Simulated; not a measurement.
# BaCo2As2 (I4/mmm): single point with PBE

Aim: the single point of BaCo2As2 with PBE.

Everything below comes from runs of the program. Logs are shortened: lines on timing, memory, paths and dates and some standing lists are left out, and cuts for length are marked.

## (1) The crystal as given

The structure is tetragonal, space group I4/mmm (No. 139). Conventional cell: a = 4.002 Å, b = 4.002 Å, c = 12.391 Å, α = 90.00°, β = 90.00°, γ = 90.00°. Ba (site symmetry 4/mmm) has 8 As at 3.43 Å and 8 Co at 3.69 Å as nearest neighbours. As (site symmetry 4mm) is surrounded by 4 Co at 2.31 Å. Co (site symmetry -4m2) has 4 As at 2.31 Å as nearest neighbours.

The cell is a database's computed one.

## (2) Single point, PBE, collinear spin, ferromagnetic start

Input file input.yaml:

```yaml
crystal:
  lattice:
    - [-2.0009678431, 2.0009678431, 6.1956056272]
    - [2.0009678431, -2.0009678431, 6.1956056272]
    - [2.0009678431, 2.0009678431, -6.1956056272]
  atoms:
    - { symbol: Ba, position: [0.0, 0.0, 0.0] }
    - { symbol: As, position: [0.34291812, 0.34291812, 0.0] }
    - { symbol: As, position: [0.65708188, 0.65708188, 0.0] }
    - { symbol: Co, position: [0.25, 0.75, 0.5], spin: 3.5 }
    - { symbol: Co, position: [0.75, 0.25, 0.5], spin: 3.5 }
hamiltonian:
  xc: pbe
  pseudopotentials: { kind: paw }
magnetization:
  spin_polarized: true
kpoints:
  mp_grid: { grid: [9, 9, 9] }
scf:
  occupations: { method: fermi_dirac, width: 0.05 }
output:
  forces: true
  stress: true
  eigenvalues: true
```

Potentials or basis: built-in PAW.

The run is started by

```sh
$ dft run input.yaml --threads 2 --pin off --max-ram 5120MiB --backend cpu --events-out ev --progress --plain --runs-dir out
```

The log of the run:

```text
Warning: where an SCF of this run starts from atoms to list the orders of its open shells, Co (sites 3, 4, from 0) starts with 3.00 μB on its 3d shell, in the place of the 3.50 μB that the deck gives it: its open shells can hold no more by Hund's first rule. To start from spheres of the given moment, type scf.initial_density.shell_occupations: []
Warning: RAYON_NUM_THREADS=2 ignored (pool sized by the plan → 2); use --threads N
basis.fft_grid_basis auto: the FFT boxes are laid along the combinations [[1, 0, 1], [0, 1, 1], [0, 0, 1]] of the cell's own vectors, 4.002, 4.002 and 6.811 Å long. The dense box has 27×27×48 points. Along the cell's own vectors, as sized, it would have 48×48×48, 3.16 times as many. Of the 16 symmetry operations that the crystal satisfies within crystal.symmetry.tolerance (time reversal apart; of a slab, those that keep its plane) the dense box along the cell's own vectors carries 16, and the one as laid loses 12 of those. basis.fft_grid_basis: typed keeps the cell's own vectors: state it where this run's energies or levels are differenced outside the engine with another run's, or held beside a run that keeps those vectors.
Engine: dft, aarch64-unknown-linux-gnu
Pseudopotentials: kind: paw
Pseudopotential: Ba, paw, valence charge 10, recommended cutoff 420 eV (normal), Ba.paw
Pseudopotential: As, paw, valence charge 15, recommended cutoff 420 eV (normal), As.paw
Pseudopotential: Co, paw, valence charge 17, recommended cutoff 420 eV (normal), Co.paw
Functional definition: PBE
  parameter kappa = 0.804
  parameter beta = 0.06672455060314922
  exchange = pbe_x(kappa = kappa, mu = beta*pi^2/3)
  correlation = pbe_c(beta = beta)
Crystal: 5 atoms, lattice volume = 99.226 Å³
Basis set: ecut = 420 eV, 1953 PW (Γ), FFT grids on a1+a3, a2+a3, a3, exchange–correlation on 54×54×96 points (8 copies of the dense FFT grid, shifted against one another)
Bands: 49, of which v1, the nominal top of the filled ones, is band 37 counted from 1 (36 counted from 0)
Symmetry: 16 space group operations
Space group: I4/mmm (ITA 139), of the structure as read, at distance tolerance 4.6e-5 Å
Magnetic group: BNS 139.531 (UNI 1191), of the structure as read, at distance tolerance 4.6e-5 Å
k-points: 75 of 729
Non-local potential: Ba, projectors of the file, l = 0: 3, l = 1: 2, l = 2: 2, l = 3: 2
Non-local potential: As, projectors of the file, l = 0: 2, l = 1: 2, l = 2: 3, l = 3: 1
Non-local potential: Co, projectors of the file, l = 0: 3, l = 1: 2, l = 2: 3, l = 3: 1
PAW form: soft (Blöchl's): semilocal exchange-correlation on the pseudo side does not see the compensation charge
[... 24 lines left out ...]
SCF 1 converged in 14 iterations: F = -25917.211000 eV  dr2 = 1.92e-9
SCF converged after 14 iterations
Magnetization: 1.1084 μB (37.5542 up, 36.4458 down)
Absolute magnetization: 1.2110 μB (∫|ρ↑−ρ↓|, with the PAW one-centre terms)
Spin contamination: 0.0332 ħ² per cell (⟨S²⟩ above its minimum at these occupations)
Per-site moments (μB) at R_I (Å): [(0.01276490047233692, 1.4167650375161243), (6.928970599777796e-5, 0.9522873818087451), (6.928970599813168e-5, 0.9522873818087448), (0.539243236430796, 0.9522873818087448), (0.539243236430796, 0.9522873818087448)]
Free energy (F): -25917.211000 eV
Harris-Foulkes:  -25917.211000 eV  (|F-HF|=8.77e-10)
Internal energy: -25917.184902 eV  (E = F + TS)
E sigma→0 (E₀):  -25917.197951 eV
Entropy (-TS):   -0.026098 eV (-5.220 meV/atom)
Fermi energy:    12.772156 eV
--- Per-component energies (eV) ---
  E_band       = -1089.629667
  E_kinetic    = 1288.985663
  E_local      = -13907.833078  (includes V_loc(G=0)·N_el)
  E_nonlocal   = -364.732923
  E_hartree    = 6582.648936
  E_xc         = -646.296721
  E_vxc        = -707.162936  (∫ρ·V_xc dr)
  E_paw        = -11935.162789  (= ΣΔE_a)
  E_vpaw       = -564.187515  (= ΣTr[D̂ρ^β])
  E_aug_tail   = 0.000217  (compensation charges beyond the density's cutoff)
  E_ewald      = -6934.794207
  E_smearing   = -0.026098  (= −TS)
  E_closure    = -0.000000  (closes the sum)
  Σ components = -25917.211000   (vs F -25917.211000, Δ=0.00e0)
--- Forces (eV/Å), atoms counted from 1 ---
  atom   1  Ba    -0.00000000    -0.00000000    -0.00000000
  atom   2  As     0.00000000     0.00000000     0.55699184
  atom   3  As    -0.00000000     0.00000000    -0.55699184
  atom   4  Co    -0.00000000     0.00000000     0.00000000
  atom   5  Co    -0.00000000    -0.00000000     0.00000000
  max |Σ_I F_I| component: 1.11e-16 eV/Å
--- Stress (GPa, compression-positive) ---
        1.082624       0.000000      -0.000000
        0.000000       1.082624      -0.000000
       -0.000000       0.000000       1.669353
  P = ⅓ Tr σ = 1.2782 GPa (12.782 kbar)
--- Band table (eV; the first three rows and the last of 150) ---
  k-point 0 ↑: bands = ["-82.3368", "-82.3298", "-45.7937", "-45.7937", "-45.7527", "-45.7527", "-45.4022", "-45.3936", "-22.8188", "-22.8188", "-22.8170", "-22.8170", "-22.8141", "-22.8118", "-22.8078", "-22.8078", "-22.7975", "-22.7948", "-15.3273", "-0.8203", "-0.3415", "-0.3415", "0.0851", "2.1995", "7.6105", "8.9722", "9.1753", "9.1753", "9.5509", "9.5509", "9.6109", "11.2924", "11.4473", "11.6252", "11.9087", "11.9220", "11.9220", "13.0618", "14.9287", "14.9287", "15.5550", "15.7275", "16.2577", "16.5820", "16.9087", "17.7829", "17.7829", "17.8088", "19.7545"]
  k-point 1 ↑: bands = ["-82.3364", "-82.3302", "-45.7943", "-45.7885", "-45.7581", "-45.7523", "-45.4017", "-45.3941", "-22.8192", "-22.8187", "-22.8176", "-22.8172", "-22.8136", "-22.8117", "-22.8078", "-22.8077", "-22.7974", "-22.7950", "-15.3137", "-0.7552", "-0.5910", "-0.4186", "0.4234", "2.1092", "7.8309", "8.8707", "9.0448", "9.0855", "9.2273", "9.6255", "9.7489", "11.2534", "11.4985", "11.5188", "11.5712", "11.7639", "12.1995", "13.1194", "13.9998", "15.1467", "15.1659", "16.3576", "16.7702", "16.9976", "17.0497", "17.5697", "17.9449", "18.4994", "19.4334"]
  k-point 2 ↑: bands = ["-82.3353", "-82.3312", "-45.7959", "-45.7752", "-45.7718", "-45.7511", "-45.4003", "-45.3952", "-22.8200", "-22.8191", "-22.8185", "-22.8175", "-22.8126", "-22.8114", "-22.8078", "-22.8075", "-22.7971", "-22.7955", "-15.2796", "-0.8511", "-0.6065", "-0.6015", "0.9475", "1.9337", "7.7631", "8.1605", "8.8681", "9.2766", "9.3676", "9.6606", "9.9697", "11.0389", "11.3151", "11.4283", "11.4351", "11.4470", "12.2922", "13.0476", "13.3482", "14.5738", "15.8492", "16.0084", "16.4567", "17.0789", "17.1260", "17.3236", "18.8235", "18.8992", "19.4221"]
  k-point 74 ↓: bands = ["-81.6951", "-81.6884", "-45.0966", "-45.0965", "-45.0570", "-45.0569", "-44.9180", "-44.9096", "-22.8195", "-22.8192", "-22.8173", "-22.8171", "-22.8119", "-22.8098", "-22.8097", "-22.8082", "-22.7968", "-22.7943", "-15.3132", "-1.1227", "-0.4677", "-0.3193", "1.0134", "1.7043", "8.1430", "8.7262", "9.2578", "9.4191", "9.5510", "9.7283", "10.4760", "11.5263", "11.8937", "12.0371", "12.3073", "12.6480", "12.7629", "13.1023", "13.8986", "14.6104", "14.9505", "15.8715", "17.0723", "17.1497", "17.1811", "17.7462", "17.7927", "18.5976", "19.3692"]
```

Run time: 43 s. Hardware: 2 threads of Arm Neoverse V1, shared host; peak memory 0.77 GiB.

Results:

* Free energy: -25917.2110 eV
* Pressure: 1.3 GPa
* Largest force: 0.557 eV/Å
* Band gap on the k mesh: none (metal or under the smearing width)
* Net moment: 1.11 μB per cell
* Absolute moment: 1.21 μB per cell
* Site moments: Ba +0.01; As +0.00; Co +0.54 μB

Forces in eV/Å, atoms in the order of the input:
```
Ba   0.000  0.000  0.000
As   0.000  0.000  0.557
As   0.000  0.000 -0.557
Co   0.000  0.000  0.000
Co   0.000  0.000  0.000
```

Spin-orbit coupling is left out, which matters for the levels of Ba.
